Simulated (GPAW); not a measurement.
BaO in GPAW: convergence with plane-wave cutoff (eV)

The system is BaO.

```
CELL_PARAMETERS angstrom
0.00000 2.75000 2.75000
2.75000 0.00000 2.75000
2.75000 2.75000 0.00000
ATOMIC_POSITIONS crystal
Ba 0.00000 0.00000 0.00000
O 0.50000 0.50000 0.50000
```

* Program: GPAW 26.7.0
* Task: convergence study
* Functional: PBEsol
* Potentials or basis: PAW data sets generated in the run's folder for this functional
* Cutoff: 300 eV
* Basis: pw
* k mesh: 8 × 8 × 8
* Occupations: fermi-dirac, width 0.05 eV
* Spin: no spin polarisation

These are the settings of the first run; the series varies plane-wave cutoff (eV), with any setting tied to it.

Hardware: 1 thread of Arm Neoverse V1, on a shared host.

Problem. The values tried are 300, 350, 400, 500, 600, 700, 800, 1000, 1200, loosest first. From which on does the energy stay within 1 meV/atom of the tightest run that finished?

Solution. From 1000 on.

```tsv
plane-wave cutoff (eV)	energy less the tightest run, at zero smearing (meV/atom)	pressure (GPa)	gap on the mesh (eV)	SCF cycles	CPU time (s)	peak memory (GiB)
300	3468.02	-65.91	1.594	10	8.8	0.13
350	1809.23	-42.26	1.881	10	12	0.13
400	914.51	-25.20	1.767	10	13	0.13
500	215.10	-7.49	1.809	10	17	0.14
600	43.09	-1.37	1.814	11	20	0.15
700	6.95	0.38	1.817	11	22	0.16
800	1.05	0.79	1.817	11	28	0.18
1000	0.30	0.86	1.817	11	36	0.2
1200	0.00	0.86	1.817	11	33	0.22
```

Against the tightest run, the pressure stays within 0.1 GPa from 800 on; the gap on the mesh stays within 0.01 eV from 500 on. The tightest run that finished is the yardstick and may itself not be fully converged.

Caveat, for the tightest run too: spin-orbit coupling is left out, which moves the levels of the heavy elements.
